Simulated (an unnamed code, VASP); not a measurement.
# B27P26O (O_P) in two plane-wave programs, part 2 of 2

Wanted: the spread between two codes on one cell, functional and k mesh. Of the first pair: The structure shown is the start of the unnamed-code relaxation below; VASP solves that cell, so the two are compared at the walk's first step.

VASP 6.6.1 and the unnamed code.

So far. Step 3 (VASP: single point, r2SCAN, start cell, pair 1): The run ends at a pressure of -4.48 GPa, with forces up to 2.4 eV/Å.

### 4. Comparison

Known differences besides the potentials themselves: VASP keeps PBE cores, the unnamed code makes them for the functional; fixed occupations in the unnamed code, narrow Gaussian smearing in VASP; the cutoff is 500 eV in the unnamed code and 580 eV in VASP (PREC = Accurate, projectors in real space). Total energies have different zeros and are not compared.

Forces on 10 of the 54 atoms, those with the largest forces and the largest differences (eV/Å; atoms numbered as in POSCAR):

```csv
atom,"unnamed code x, y, z","VASP x, y, z"
B9,"-0.539, 0.121, 0.543","-0.509, 0.094, 0.512"
B15,"0.994, -0.402, 0.945","0.961, -0.373, 0.913"
B17,"-0.585, 1.277, -0.682","-0.609, 1.242, -0.647"
P28,"-1.005, -1.541, -0.924","-1.003, -1.540, -0.923"
P31,"0.045, 0.357, -1.757","0.050, 0.363, -1.757"
P33,"2.251, -0.145, 0.839","2.251, -0.144, 0.827"
P35,"-0.591, -0.201, 1.551","-0.590, -0.204, 1.553"
P40,"-1.132, -0.684, -1.244","-1.129, -0.683, -1.239"
P42,"0.002, 1.576, -1.025","0.003, 1.576, -1.021"
P50,"0.382, 1.280, 1.092","0.375, 1.279, 1.098"
```

The forces differ by 8.8 meV/Å r.m.s., which is 1.2 % of the r.m.s. force of 0.735 eV/Å (both taken over all components). The cell carries a charge of +1 e against a uniform background, so its pressure also hangs on how the neutralising background is counted, and in a defect's cell a gap may be the spacing between its levels.

### 5. The unnamed code: relaxation, r2SCAN

This run makes the geometry at which the two programs are then compared.

The structure compared here is the end of the unnamed-code relaxation.

This is the run of step 2 again, met here at its other cell.

### 6. VASP: single point, r2SCAN, relaxed atoms in a fixed cell, pair 2

The same cell, functional and mesh now go to VASP, with its own data sets.

Input file INCAR:

```
SYSTEM = B27P26O
PREC = Accurate
ENCUT = 580
EDIFF = 1E-06
NELM = 120
ISMEAR = 0
SIGMA = 0.01
LREAL = Auto
ALGO = Normal
METAGGA = R2SCAN
LASPH = .TRUE.
NELECT = 216
NBANDS = 152
LORBIT = 11
LWAVE = .FALSE.
LCHARG = .FALSE.
ISIF = 2
ISYM = 0
GGA_COMPAT = .FALSE.
EFERMI = MIDGAP
LMIXTAU = .TRUE.
KPAR = 4
```

Input file POSCAR:

```
B27P26O
1.0
    0.0000000000      6.8045562300      6.8045562300
    6.8045562300      0.0000000000      6.8045562300
    6.8045562300      6.8045562300      0.0000000000
B P O
27 26 1
Direct
    0.9996117368      0.9996076032      0.9998102242
    0.9992611601      0.0000042346      0.3324902701
    0.9995901792      0.9984017835      0.6671676768
    0.9992611601      0.3322876491      0.0002068556
    0.9990874582      0.3321139472      0.3323165682
    0.9981815281      0.3312080171      0.6658557427
    0.9995901792      0.6669650558      0.9986044045
    0.9981815281      0.6656531217      0.3314106381
    0.0227374481      0.6536086479      0.6538112689
    0.3340281605      0.9994895689      0.9996921899
    0.3339385668      0.9984017835      0.3328192892
    0.3352101774      0.0019741551      0.6684392874
    0.3339385668      0.3326166682      0.9986044045
    0.3326266327      0.3312080171      0.3314106381
    0.3205821589      0.3557639371      0.6538112689
    0.3352101774      0.6682366664      0.0021767761
    0.3205821589      0.6536086479      0.3559665581
    0.3486964264      0.6817229154      0.6819255364
    0.6664740458      0.9995005348      0.9997031558
    0.6665811142      0.9996076032      0.3328408468
    0.6664630799      0.9994895689      0.6672572705
    0.6665811142      0.3326382258      0.9998102242
    0.6669777456      0.3322876491      0.3324902701
    0.6653752945      0.3326166682      0.6671676768
    0.6664630799      0.6670546495      0.9996921899
    0.6653752945      0.6669650558      0.3328192892
    0.6689476661      0.6682366664      0.6684392874
    0.2489368229      0.2484797391      0.2486823601
    0.2471632803      0.2526436535      0.5803923903
    0.2474442061      0.2566473523      0.9116225846
    0.2471632803      0.5801897693      0.2528462745
    0.2486840056      0.5817104946      0.9213894687
    0.2474442061      0.9114199636      0.2568499733
    0.2486840056      0.9211868477      0.5819131157
    0.2494780942      0.9173628344      0.9175654554
    0.5826425888      0.2493297580      0.2495323791
    0.5783934746      0.2566473523      0.5806733161
    0.5831936270      0.2493990609      0.9164227370
    0.5783934746      0.5804706951      0.2568499733
    0.5881603587      0.5817104946      0.5819131157
    0.5843363454      0.5825045832      0.9175654554
    0.5831936269      0.9162201160      0.2496016819
    0.5843363454      0.9173628344      0.5827072042
    0.5832404289      0.9162669179      0.9164695389
    0.9159938113      0.2490203003      0.2492229213
    0.9154532501      0.2484797391      0.5821659329
    0.9163032690      0.2493297580      0.9158716988
    0.9154532501      0.5819633119      0.2486823601
    0.9196171645      0.5801897693      0.5803923903
    0.9236208633      0.5804706951      0.9116225846
    0.9163032690      0.9156690778      0.2495323791
    0.9236208633      0.9114199636      0.5806733161
    0.9163725719      0.9162201160      0.9164227370
    0.2360760127      0.5691025017      0.5693051227
```

Input file KPOINTS:

```
Points of the shifted mesh
8
Reciprocal
 0.2500000000  0.2500000000  0.2500000000 1
 0.2500000000  0.2500000000  0.7500000000 1
 0.2500000000  0.7500000000  0.2500000000 1
 0.2500000000  0.7500000000  0.7500000000 1
 0.7500000000  0.2500000000  0.2500000000 1
 0.7500000000  0.2500000000  0.7500000000 1
 0.7500000000  0.7500000000  0.2500000000 1
 0.7500000000  0.7500000000  0.7500000000 1
```

PAW data sets: B, P and O (PBE family, release 64).

Command:

```
$ mpirun -np 8 vasp_std
```

Numbers of over 12 decimals in the logs are rounded to 6 here.

The log of the run:

```text
[banner, memory and clock lines left out]
running    8 mpi-ranks, on    1 nodes
[...]
[... a notice as in an earlier step ...]

 [... a notice as in an earlier step ...]

 LDA part: xc-table for (None), standard interpolation
 POSCAR, INCAR and KPOINTS ok, starting setup
[...]
entering main loop
       N       E                     dE             d eps       ncg     rms          rms(c)
DAV:   1     0.628779376796E+03    0.62878E+03   -0.10540E+05  2432   0.143E+03
DAV:   2    -0.446647481610E+03   -0.10754E+04   -0.10149E+04  2944   0.239E+02
DAV:   3    -0.519884266961E+03   -0.73237E+02   -0.72090E+02  3040   0.576E+01
DAV:   4    -0.521472900507E+03   -0.15886E+01   -0.15767E+01  3048   0.894E+00
DAV:   5    -0.521510900739E+03   -0.38000E-01   -0.37898E-01  3032   0.128E+00BRMIX: very serious problems
 the old and the new charge density differ
 old charge density:   217.00000 new  216.00000
BRMIX: very serious problems
 the old and the new charge density differ
 old charge density:   217.00000 new  216.00000
BRMIX: very serious problems
 the old and the new charge density differ
 old charge density:   217.00000 new  216.00000
BRMIX: very serious problems
 the old and the new charge density differ
 old charge density:   217.00000 new  216.00000
    0.403E+01
DAV:   6    -0.492482976309E+03    0.29028E+02   -0.24650E+01  2752   0.110E+01    0.246E+01
DAV:   7    -0.463902577355E+03    0.28580E+02   -0.63567E+00  3024   0.649E+00    0.525E+00
DAV:   8    -0.470386773911E+03   -0.64842E+01   -0.10008E+01  2632   0.796E+00    0.231E+00
DAV:   9    -0.470806758241E+03   -0.41998E+00   -0.15453E+00  2640   0.356E+00    0.149E+00
[...]
DAV:  19    -0.471011647742E+03   -0.76272E-05   -0.22102E-05  2584   0.173E-02    0.404E-03
DAV:  20    -0.471011649517E+03   -0.17756E-05   -0.39621E-06  2592   0.592E-03    0.191E-03
DAV:  21    -0.471011649497E+03    0.20322E-07   -0.30461E-07  1544   0.214E-03
   1 F= -.47101165E+03 E0= -.47101165E+03  d E =0.000000E+00
```

Hardware: 8 MPI ranks of Intel Xeon 6975P-C (Granite Rapids), shared host.

Parts of OUTCAR (step 6):

```text
  Total      -19.3705439    -19.3964085    -19.4021242      4.0786056      4.0840243      4.0800132
  in kB      -49.2518989    -49.3176628    -49.3321958     10.3703373     10.3841149     10.3739161
  external PRESSURE =     -49.3005858 kB  Pullay stress =       0.0000000 kB

 POSITION                                       TOTAL-FORCE (eV/Angst)
 -----------------------------------------------------------------------------------
     13.60515     13.60518     13.60380         0.000425     -0.000720     -0.000508
      2.26248      9.06198      6.79956        -0.001043      0.000369     -0.002047
     11.33346     11.34155     13.59545         0.001449     -0.004183     -0.002240
      2.26248      6.80094      9.06060        -0.002131     -0.002405      0.000691
      4.52115      9.05961      9.05823         0.000376     -0.000288     -0.000657
      6.78458     11.32304      9.04591        -0.000188      0.000877      0.005512
     11.33346     13.59683     11.34017         0.000232     -0.002472     -0.004505
      6.78458      9.04728     11.32166        -0.000052      0.005355      0.001369
      8.89641      4.60361      4.60224         0.032903     -0.028402     -0.028160
     13.60354      9.07538      9.07400        -0.006348      0.001754      0.001516
      9.05837      4.53699      9.06598        -0.001612     -0.000909      0.000597
      4.56187      6.82939      2.29439        -0.001844     -0.000830     -0.001199
      9.05837      9.06736      4.53561        -0.001007     -0.000070     -0.000554
      4.50883      4.51848      4.51710         0.003114      0.003779      0.003034
[...]
-----------------------------------------------------------------------------------
    total drift:                               -0.019002      0.003921      0.000086

  FREE ENERGIE OF THE ION-ELECTRON SYSTEM (eV)
  ---------------------------------------------------
  free  energy   TOTEN  =      -471.0116494970 eV

  energy  without entropy=     -471.0116494970  energy(sigma->0) =     -471.01164950

[... 1 part as in an earlier step ...]

[... 1 further part left out ...]
```

The run ends at a pressure of -4.93 GPa, with forces up to 0.053 eV/Å.

### 7. Comparison

Both answers:

```csv
quantity,unnamed code,VASP,difference
gap on the k mesh (eV),0.845,0.867,-0.021
```

The largest component of a force difference here is 33 meV/Å. A gap on the mesh is an upper bound, since the band edges may lie between its points. The cell carries a charge of +1 e against a uniform background, so its pressure also hangs on how the neutralising background is counted, and in a defect's cell a gap may be the spacing between its levels.

### 8. What came out

- r.m.s. force difference (single point, r2SCAN, start cell, pair 1): 1.2 % of the r.m.s. force
- difference in gap on the k mesh (single point, r2SCAN, relaxed atoms in a fixed cell, pair 2): -0.021 eV
- r.m.s. force difference (single point, r2SCAN, relaxed atoms in a fixed cell, pair 2): 7.6 meV/Å

The r.m.s. force difference is 7.6 meV/Å (single point, r2SCAN, relaxed atoms in a fixed cell, pair 2), within the 12 meV/Å picked in this series as the mark of a large difference. Such differences can come from data sets, numerical settings and the points named under the comparisons, not from the functional's error against experiment.

[Lines on the potential files, build, host, timing and source positions are cut from VASP's logs without a mark.]

[Logs are printed without paths, hosts, clocks, repeated set-up lines and the standing remarks that a program may print on its own settings, such as how far it seeks lower states.]

[Hosts, paths, dates, database ids (printed as entryN), source tags and the programs' standing remarks are cut or masked in the printed files.]

[VASP runs that did not converge can be left out without a line of their own.]
